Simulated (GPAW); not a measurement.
A run of GPAW 26.7.0 is set up as follows.

File run.py:

```python
import spglib
from ase import Atoms
from ase.calculators.mixing import SumCalculator
from ase.filters import FrechetCellFilter
from ase.io import read, write
from ase.optimize import BFGS
from ase.units import GPa
from dftd4.ase import DFTD4
from gpaw import GPAW, PW

atoms = read('Sn.cif')
cell, positions, numbers = spglib.find_primitive(
    (atoms.cell[:], atoms.get_scaled_positions(), atoms.numbers), symprec=1e-4)
atoms = Atoms(numbers, cell=cell, scaled_positions=positions, pbc=True)

calc = GPAW(mode=PW(600),
            xc='MGGA_X_R2SCAN+MGGA_C_R2SCAN',
            kpts={'size': (7, 7, 7), 'gamma': True},
            occupations={'name': 'fermi-dirac', 'width': 0.05},
            nbands=24,
            convergence={'density': 1e-05, 'energy': 1e-05},
            maxiter=150,
            txt='gpaw.txt')
atoms.calc = SumCalculator([calc, DFTD4(method='r2scan')])
opt = BFGS(FrechetCellFilter(atoms, scalar_pressure=2 * GPa), trajectory='relax.traj', logfile='-')
done = opt.run(fmax=0.02, steps=60)
calc.write('gs.gpw')
write('result.traj', atoms)
print('Converged:', done)
print('Cell:', atoms.cell.cellpar().round(4))
print('Volume:', round(atoms.get_volume(), 4))
print(atoms.get_scaled_positions().round(5))
```

Contents of Sn.cif:

```cif
data_Sn
_cell_length_a 5.88028091
_cell_length_b 5.88028091
_cell_length_c 3.19860398
_cell_angle_alpha 90.00000000
_cell_angle_beta 90.00000000
_cell_angle_gamma 90.00000000
_space_group_name_H-M_alt 'I4_1/amd'
_space_group_name_Hall 'I 4bw 2bw -1bw'
_space_group_IT_number 141
loop_
_space_group_symop_operation_xyz
'x,y,z'
'-y,x+1/2,z+1/4'
'-x+1/2,-y+1/2,z+1/2'
'y+1/2,-x,z+3/4'
'x,-y+1/2,-z+1/4'
'-y,-x,-z'
'-x+1/2,y,-z+3/4'
'y+1/2,x+1/2,-z+1/2'
'-x,-y+1/2,-z+1/4'
'y,-x,-z'
'x+1/2,y,-z+3/4'
'-y+1/2,x+1/2,-z+1/2'
'-x,y,z'
'y,x+1/2,z+1/4'
'x+1/2,-y+1/2,z+1/2'
'-y+1/2,-x,z+3/4'
'x+1/2,y+1/2,z+1/2'
'-y+1/2,x,z+3/4'
'-x,-y,z'
'y,-x+1/2,z+1/4'
'x+1/2,-y,-z+3/4'
'-y+1/2,-x+1/2,-z+1/2'
'-x,y+1/2,-z+1/4'
'y,x,-z'
'-x+1/2,-y,-z+3/4'
'y+1/2,-x+1/2,-z+1/2'
'x,y+1/2,-z+1/4'
'-y,x,-z'
'-x+1/2,y+1/2,z+1/2'
'y+1/2,x,z+3/4'
'x,-y,z'
'-y,-x+1/2,z+1/4'
loop_
_atom_site_label
_atom_site_type_symbol
_atom_site_symmetry_multiplicity
_atom_site_Wyckoff_symbol
_atom_site_fract_x
_atom_site_fract_y
_atom_site_fract_z
_atom_site_occupancy
Sn1 Sn 4 a 0.0000000000 0.0000000000 0.0000000000 1
```

Potentials or basis: GPAW PAW data sets (gpaw-data 1.2.1), pw.

Launch:

```bash
$ OMP_NUM_THREADS=1 python run.py
```

Question: Predict the relaxed volume.

Answer: 26.20 Å³/atom.

Question: Predict the space group after relaxing (to 0.05 Å).

Answer: I4_1/amd (No. 141).

The path:
```csv
step,energy change (eV),largest force (eV/Å),pressure (GPa),volume (Å³)
1,0.0000,0.0000,-1.20,55.30
2,-0.0040,0.0000,-0.58,54.65
3,0.0075,0.0000,2.29,52.15
4,0.0046,0.0000,2.02,52.37
5,0.0044,0.0000,2.00,52.38
6,0.0039,0.0000,1.98,52.41
```

Caveat: the real-space grid changes only in steps as the cell moves; the PAW data sets were made with another functional, which shifts forces and pressure a little; pairwise dispersion overbinds metals, which lowers pressure and volume.

Timing: the r2SCAN+D4 cell relaxation behind this (2 atoms in its input) took 16 min on one thread of Arm Neoverse V1. The host was shared with other jobs.
